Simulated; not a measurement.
CuO (Tenorite):

```
CELL_PARAMETERS angstrom
2.34185 -1.71130 0.00000
2.34185 1.71130 0.00000
-0.85003 0.00000 5.05787
ATOMIC_POSITIONS crystal
Cu 0.50631 0.99109 0.50005
Cu 0.99695 0.51187 0.00777
O 0.41258 0.58217 0.75430
O 0.57936 0.40935 0.25162
```

The cell isn't the ideal one: atoms moved at random, drawn with an rms of 0.05 Å.

Below is the output of the program for this cell. Logs are shortened: lines on timing, memory, paths and dates and some standing lists are left out, and cuts for length are marked.

```text
Warning: RAYON_NUM_THREADS=2 ignored (pool sized by the plan → 2); use --threads N
Engine: dft, x86_64-unknown-linux-gnu
Pseudopotentials: kind: paw
Pseudopotential: Cu, paw, valence charge 19, recommended cutoff 420 eV (normal), Cu.paw
Pseudopotential: O, paw, valence charge 6, recommended cutoff 420 eV (normal), O.paw
Functional definition: PBE
  parameter kappa = 0.804
  parameter beta = 0.06672455060314922
  exchange = pbe_x(kappa = kappa, mu = beta*pi^2/3)
  correlation = pbe_c(beta = beta)
Crystal: 4 atoms, lattice volume = 40.540 Å³
Basis set: ecut = 420 eV, 787 PW (Γ), exchange–correlation on 40×40×72 points (8 copies of the dense FFT grid, shifted against one another)
Bands: 30, of which v1, the nominal top of the filled ones, is band 25 counted from 1 (24 counted from 0)
Symmetry: 1 space group operations
Space group: P1 (ITA 1), of the structure as read, at distance tolerance 3.4e-5 Å
k-points: 252 of 500 (time reversal used)
Non-local potential: Cu, projectors of the file, l = 0: 3, l = 1: 2, l = 2: 3, l = 3: 1
Non-local potential: O, projectors of the file, l = 0: 2, l = 1: 2, l = 2: 1
PAW form: soft (Blöchl's): semilocal exchange-correlation on the pseudo side does not see the compensation charge
PAW one-centre angular grid: Cu, 590 points (default); XC on 64 Gauss nodes
PAW one-centre angular grid: O, 110 points (default); XC on 64 Gauss nodes
Initial density: superposition of atomic densities (neutral atoms: chi_scale 0, normalization atom), corrected by the library's trained network
Initial wavefunctions: pseudopotential atomic-orbital guess
Functional: x = pbe(κ = 0.804, μ = 0.2195149727645171), c = pbe(β = 0.06672455060314922)
SCF iter   1: F=—  HF=-14382.340751 eV  |F-HF|=—  |Δ(HF+E_count)|=         —  Δρ=4.99e-3  dr2=2.79e-3  ethr=1.77e-3  ⟨swp⟩=5.8  Hψ=26263  notcnv=0
preconditioner: auto → Kerker (q_TF=auto, 2.825 Å⁻¹)  [metal: Δε(μ)=0.009 eV  Ē_g=11.242 eV  σ=0.050 eV  W_gap=0.04  n_scr=20 (ndim 8)  ℏωp=34.0 eV  f_vac=0.000  D(μ)=2.35/eV (n_scr^D=26)]
SCF iter   2: F=—  HF=-14382.340313 eV  |F-HF|=—  |Δ(HF+E_count)|=   4.38e-4  Δρ=2.41e-3  dr2=7.37e-4  ethr=5.58e-6  ⟨swp⟩=2.0  Hψ=13817  notcnv=0
SCF iter   3: F=—  HF=-14382.340181 eV  |F-HF|=—  |Δ(HF+E_count)|=   1.32e-4  Δρ=7.96e-4  dr2=2.06e-4  ethr=1.47e-6  ⟨swp⟩=2.1  Hψ=11849  notcnv=0
SCF iter   4: F=—  HF=-14382.340173 eV  |F-HF|=—  |Δ(HF+E_count)|=   7.67e-6  Δρ=2.55e-4  dr2=2.11e-5  ethr=4.13e-7  ⟨swp⟩=1.0  Hψ=7560  notcnv=0
SCF iter   5: F=—  HF=-14382.340175 eV  |F-HF|=—  |Δ(HF+E_count)|=   2.14e-6  Δρ=1.04e-4  dr2=4.41e-6  ethr=4.21e-8  ⟨swp⟩=2.0  Hψ=11864  notcnv=0
SCF iter   6: F=—  HF=-14382.340175 eV  |F-HF|=—  |Δ(HF+E_count)|=   1.65e-7  Δρ=2.63e-5  dr2=3.79e-7  ethr=8.82e-9  ⟨swp⟩=1.0  Hψ=7560  notcnv=0
SCF iter   7: F=-14382.340175 eV  HF=-14382.340176 eV  |F-HF|=8.06e-8  |Δ(HF+E_count)|=   4.42e-8  Δρ=1.35e-5  dr2=9.55e-8  ethr=2.00e-10  ⟨swp⟩=4.0  Hψ=27160  notcnv=0
SCF 1 converged in 7 iterations: F = -14382.340175 eV  dr2 = 9.55e-8
  greatest PAW one-centre occupation: 1.000 electrons in one spin orbital (limit 2), on the Cu atom at site 0 (counted from 0), in its partial waves of l = 0
SCF converged after 7 iterations
Free energy (F): -14382.340175 eV
Harris-Foulkes:  -14382.340176 eV  (|F-HF|=8.06e-8)
Internal energy: -14382.320954 eV  (E = F + TS)
E sigma→0 (E₀):  -14382.330565 eV
Entropy (-TS):   -0.019222 eV (-4.805 meV/atom)
Fermi energy:    12.242652 eV
--- Per-component energies (eV) ---
  E_band       = -854.146065
  E_kinetic    = 943.083645
  E_local      = -9661.947622  (includes V_loc(G=0)·N_el)
  E_nonlocal   = 879.329691
  E_hartree    = 4186.093642
  E_xc         = -323.891245
  E_vxc        = -415.796215  (∫ρ·V_xc dr)
  E_paw        = -3639.938269  (= ΣΔE_a)
  E_vpaw       = -971.002825  (= ΣTr[D̂ρ^β])
  E_aug_tail   = 0.005563  (compensation charges beyond the density's cutoff)
  E_ewald      = -6765.056358
  E_smearing   = -0.019222  (= −TS)
  E_closure    = -0.000000  (closes the sum)
  Σ components = -14382.340175   (vs F -14382.340175, Δ=0.00e0)
--- Forces (eV/Å), atoms counted from 1 ---
  atom   1  Cu    -0.04263096     0.14142229     0.39616417
  atom   2  Cu    -0.18897799     0.01780973    -0.34187452
  atom   3  O      0.09290437    -0.38551573    -0.10584190
  atom   4  O      0.13870487     0.22628405     0.05156374
  max |Σ_I F_I| component: 1.15e-5 eV/Å
--- Stress (GPa, compression-positive) ---
        5.441735      -0.183595      -1.505118
       -0.183592       6.639881      -0.473877
       -1.505121      -0.473875       4.377386
  P = ⅓ Tr σ = 5.4863 GPa (54.863 kbar)
--- Band table (eV; the first three rows and the last of 252) ---
  k-point 0: bands = ["-100.3482", "-100.3197", "-57.8866", "-57.8519", "-57.8499", "-57.8186", "-57.4288", "-57.4142", "-7.7310", "-6.3814", "4.0586", "6.6612", "7.0522", "8.9314", "9.0432", "9.1245", "9.2532", "9.2808", "9.5207", "9.6445", "9.8881", "10.0463", "10.1088", "10.5983", "12.4461", "13.1777", "13.9221", "18.2263", "20.3821", "25.5139"]
  k-point 1: bands = ["-100.3483", "-100.3197", "-57.8866", "-57.8517", "-57.8499", "-57.8189", "-57.4288", "-57.4142", "-7.6260", "-6.5315", "4.4361", "6.7414", "7.0830", "8.3088", "8.6003", "8.6510", "9.3038", "9.4959", "9.7117", "9.7593", "9.9758", "10.1618", "10.3527", "10.4945", "12.4154", "13.0256", "14.4588", "17.6800", "21.2051", "25.5598"]
  k-point 2: bands = ["-100.3482", "-100.3197", "-57.8866", "-57.8513", "-57.8499", "-57.8192", "-57.4288", "-57.4142", "-7.3476", "-6.8808", "5.4524", "6.8432", "6.9452", "7.1440", "8.2111", "8.2820", "9.4701", "9.5638", "9.8048", "9.8681", "9.9384", "10.1596", "10.6165", "10.7304", "12.3896", "12.6616", "15.5673", "16.6982", "22.8938", "24.8345"]
  k-point 251: bands = ["-100.3469", "-100.3183", "-57.8995", "-57.8637", "-57.8506", "-57.8178", "-57.4371", "-57.4225", "-6.3915", "-6.1346", "5.3484", "5.8982", "6.5692", "6.6469", "7.0595", "7.4654", "9.4009", "9.7048", "9.9783", "10.0204", "10.5166", "10.5292", "10.9082", "11.0057", "11.5589", "12.2092", "16.8821", "18.0529", "20.8678", "21.5738"]
```

**Question.** What input gives this log?

**Answer.** Single point with PBE, no spin polarisation. The files as run (others can give the same):

input.yaml
```yaml
crystal:
  lattice:
    - [2.34185, -1.7113, 0.0]
    - [2.34185, 1.7113, 0.0]
    - [-0.8500274268, 0.0, 5.0578693947]
  atoms:
    - { symbol: Cu, position: [0.506306, -0.008913, 0.500046] }
    - { symbol: Cu, position: [-0.00305, 0.511865, 0.007766] }
    - { symbol: O, position: [0.412581, 0.582175, 0.754304] }
    - { symbol: O, position: [0.579359, 0.409346, 0.251624] }
hamiltonian:
  xc: pbe
  pseudopotentials: { kind: paw }
kpoints:
  mp_grid: { grid: [10, 10, 5] }
scf:
  occupations: { method: fermi_dirac, width: 0.05 }
output:
  forces: true
  stress: true
  eigenvalues: true
```

Potentials or basis: built-in PAW.
Command:
```sh
$ dft run input.yaml --threads 2 --pin off --max-ram 5120MiB --backend cpu --events-out ev --progress --plain --runs-dir out
```

Caveat: the pressure holds a Pulay correction of +0.7 GPa for the finite cutoff; the run has no spin polarisation; semilocal functionals often make such compounds metallic where correlation or magnetic order opens a gap, which also shifts bond lengths.
